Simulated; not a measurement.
Al2O3:

```
Al O
1.0
     4.43348   -2.86990    0.00000
     4.43348    2.86990    0.00000
    -2.18855    0.00000    4.65786
Al O
4 6
Cartesian
  6.4838 0.5316 1.9514
  0.1946 -0.5316 2.7064
  5.3895 -0.5316 4.2804
  1.2889 0.5316 0.3775
  1.7649 -0.6086 1.6533
  3.8863 -2.6251 1.1645
  6.0078 -0.6086 0.6756
  4.9135 0.6086 3.0045
  2.7921 2.6251 3.4934
  0.6706 0.6086 3.9822
```

The cell comes from a database or a generator and needn't be the stable form of this composition.

```yaml
Program: an electronic-structure code
Task: relaxation of cell and atoms
Functional: BLYP
Dispersion: D3(BJ)
Potentials_or_basis: built-in PAW
Cutoff: "420 eV (not typed: the program's choice for these potentials)"
k_mesh: 6 × 6 × 6
Occupations: fermi-dirac, width 0.05 eV
Spin: no spin polarisation
```

At the start: volume 11.85 Å³/atom.

How do energy, volume and symmetry change on relaxing?

It ends after 9 steps and the volume is 11.49 Å³/atom (-3.0 %); space group C2/c (No. 15, to 0.05 Å).

The path:
| step | energy change (eV) | largest force (eV/Å) | volume (Å³) |
| --- | --- | --- | --- |
| 1 | 0.0000 | 0.0800 | 118.53 |
| 2 | -0.0270 | 0.0714 | 117.09 |
| 3 | -0.0447 | 0.0441 | 115.39 |
| 4 | -0.0463 | 0.0257 | 115.31 |
| 5 | -0.0475 | 0.0171 | 115.22 |
| 6 | -0.0476 | 0.0084 | 115.22 |
| 7 | -0.0337 | 0.0089 | 115.22 |
| 8 | -0.0356 | 0.0079 | 114.92 |
| 9 | -0.0341 | 0.0079 | 114.92 |

Final structure:
```
Al O
1.0
     4.35957   -2.85411   -0.04354
     4.35957    2.85411   -0.04354
    -2.19781    0.00000    4.63977
Al O
4 6
Direct
  0.74102 0.92397 0.41614
  0.25898 0.07603 0.58386
  0.92397 0.74102 0.91614
  0.07603 0.25898 0.08386
  0.39739 0.18824 0.36209
  0.95669 0.04331 0.25000
  0.81176 0.60261 0.13791
  0.60261 0.81176 0.63791
  0.04331 0.95669 0.75000
  0.18824 0.39739 0.86209
```

Caveat: the plane-wave basis is chosen anew once the cell has moved, so the energies of steps on either side of that aren't comparable; the pressure holds a Pulay correction of +0.8 GPa for the finite cutoff; the PAW data sets come from PBE, with cores solved anew for the run's functional, which leaves a small shift of forces and pressure.

Time and hardware: the BLYP+D3(BJ) cell relaxation behind this (10 atoms in its input) took 42 s of wall time on 4 threads of Arm Neoverse V1, with a peak memory of 0.56 GiB. Launch command: `dft run input.yaml --threads 4 --pin off --max-ram 11264MiB --backend cpu --events-out ev --progress --plain --runs-dir out`. The host was shared, so the time is rough. The program was a development build.
